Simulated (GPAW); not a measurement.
Runs of GPAW 26.7.0 on CaO. Symmetry: Fm-3m, No. 225, cubic system. The conventional cell has a = 4.807 Å, b = 4.807 Å, c = 4.807 Å, α = 90.00°, β = 90.00°, γ = 90.00°. Ca (site symmetry m-3m) has 6 O at 2.40 Å as nearest neighbours. O (site symmetry m-3m) has 6 Ca at 2.40 Å as nearest neighbours. The cell is a database's computed one.

```tsv
task	level	potentials or basis	cell	k mesh	optimizer	fmax	max steps	convergence	band path	gap on the mesh (eV)	pressure (GPa)	V0 of scaled cells (Å³/atom)	relaxed volume (Å³/atom)	B0 (GPa)
relaxation of cell and atoms	RPBE+D4	the program's PAW data sets (release 1.2.1) made for this functional, pw	relaxed	10 × 10 × 10	FIRE	0.01 eV/Å	60	density=1e-05 forces=0.0001	-	3.80	-0.1	-	14.14	-
band structure	revPBE	the program's PAW data sets (release 1.2.1) made for this functional, pw	as given	10 × 10 × 10	-	-	-	-	GXWKGLUWLK,UX	3.77	5.0	-	-	-
Wannier functions	AM05	PAW data sets generated in the run's folder for this functional, pw	as given	10 × 10 × 10	-	-	-	-	-	3.64	-1.2	-	-	-
relaxation of cell and atoms	BLYP+D4	PAW data sets generated in the run's folder for this functional, pw	relaxed	10 × 10 × 10	FIRE	0.05 eV/Å	40	density=1e-05 forces=0.0001	-	3.78	0.5	-	13.93	-
band structure	r2SCAN	GPAW PAW data sets (gpaw-data 1.2.1), pw	as given	10 × 10 × 10	-	-	-	-	GXWKGLUWLK,UX	4.24	0.0	-	-	-
equation of state	PBEsol	PAW data sets generated in the run's folder for this functional, pw	as given	8 × 8 × 8	-	-	-	-	-	-	-	(a)	-	115
relaxation of cell and atoms	PBE+D3(BJ)	GPAW PAW data sets (gpaw-data 1.2.1), pw	relaxed	10 × 10 × 10	LBFGS	0.05 eV/Å	40	density=1e-05 forces=0.0001	-	3.69	0.0	-	13.75	-
equation of state	PBE	GPAW PAW data sets (gpaw-data 1.2.1), pw	as given	10 × 10 × 10	-	-	-	-	-	-	-	(c)	-	105
relaxation of cell and atoms	BLYP	PAW data sets generated in the run's folder for this functional, pw	relaxed	10 × 10 × 10	FIRE	0.01 eV/Å	100	density=1e-05 forces=0.0001	-	3.78	0.0	-	14.50	-
band structure	OLYP	PAW data sets generated in the run's folder for this functional, pw	as given	8 × 8 × 8	-	-	-	-	GXWKGLUWLK,UX	(d)	5.0	-	-	-
relaxation of cell and atoms	RPBE	the program's PAW data sets (release 1.2.1) made for this functional, pw	relaxed	10 × 10 × 10	LBFGS	0.05 eV/Å	40	density=1e-05 forces=0.0001	-	3.80	0.3	-	14.64	-
relaxation of cell and atoms	PBE	GPAW PAW data sets (gpaw-data 1.2.1), pw	relaxed	10 × 10 × 10	BFGS	0.02 eV/Å	100	density=1e-05 forces=0.0001	-	3.69	0.0	-	(b)	-
```

Alike in all rows: no spin polarisation; cutoff (eV) 800; smearing fermi-dirac 0.05 eV.

Task: Fill in the values left out.

Result: (a) 13.64; (b) 14.16; (c) 14.17; (d) 3.98.

Caveats: the real-space grid changes only in steps as the cell moves (some runs); the PAW data sets were made with another functional, which shifts forces and pressure a little (some runs).

A k mesh can miss the band edges.

Not every run made on this cell is shown here.

Run times: 12 timed runs behind this (inputs of 2 atoms) took 28 s to 7.9 min of wall time each (median 1.7 min), on one thread of various AMD EPYC, Arm Neoverse and Intel Xeon processors. Of these: OLYP band structure, 28 s; PBE+D3(BJ) cell relaxation, 60 s; RPBE cell relaxation, 70 s; BLYP+D4 cell relaxation, 2 min; r2SCAN band structure, 2.8 min; RPBE+D4 cell relaxation, 6.8 min. The times give a sense of scale, and aren't a controlled comparison. The hosts were shared with other jobs, which can slow a run.
